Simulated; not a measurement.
# CSO: a sublattice moved along a line

All numbers below come from DFT r2SCAN, scalar-relativistic, plane waves, PAW. Cutoff 500 eV, Γ-centred 6×6×6 k-points, Gaussian smearing of 0.05 eV. No spin polarisation. Energies are free energies at this smearing, counted from the undisturbed cell; pressure is positive in compression.

Zero of the scan (as given, not relaxed at this level; it stands at -1.7 GPa, and it needn't be the usual structure):

```
C S O
1.0
     3.29399    1.90179    2.02352
    -3.29399    1.90179    2.02352
     0.00000   -3.80357    2.02352
C S O
1 1 1
Direct
  0.79770 0.79770 0.79770
  0.54100 0.54100 0.54100
  0.99149 0.99149 0.99149
```

The cell holds molecules and no dispersion correction was added, so their binding is poorly described.

Every S atom is moved by x along the Cartesian unit vector (0.000, 0.000, 1.000); the cell and all other atoms stay fixed.

| x (Å) | ΔE (meV/cell) | force along x on the moved atoms (eV/Å) | pressure (GPa) | gap on the mesh (eV) |
| --- | --- | --- | --- | --- |
| -0.3000 | 1272.5 | 6.16 | -11.0 | 3.82 |
| -0.2250 | ? | ? | -9.8 | 4.19 |
| -0.1500 | 423.8 | 4.78 | -8.1 | 4.57 |
| 0.0000 | 0.0 | 0.12 | -1.7 | 5.38 |
| 0.0750 | 147.1 | -4.35 | 3.3 | 5.72 |
| 0.1500 | 707.0 | -11.01 | 10.2 | 5.97 |
| 0.2250 | 1875.4 | -20.75 | 19.2 | 6.10 |
| 0.3000 | ? | -34.75 | ? | 6.14 |

Task: Give the withheld values.

Result: ΔE (meV/cell) at x (Å) = -0.2250: 823.0; force along x on the moved atoms (eV/Å) at x (Å) = -0.2250: 5.75; ΔE (meV/cell) at x (Å) = 0.3000: 3925.2; pressure (GPa) at x (Å) = 0.3000: 31.0.

Cost: 8 of the runs behind this (r2SCAN single point; inputs of 3 atoms) took 3.8 to 4.7 s of wall time each (median 4 s), on one thread (processor not recorded). The program was a development build.
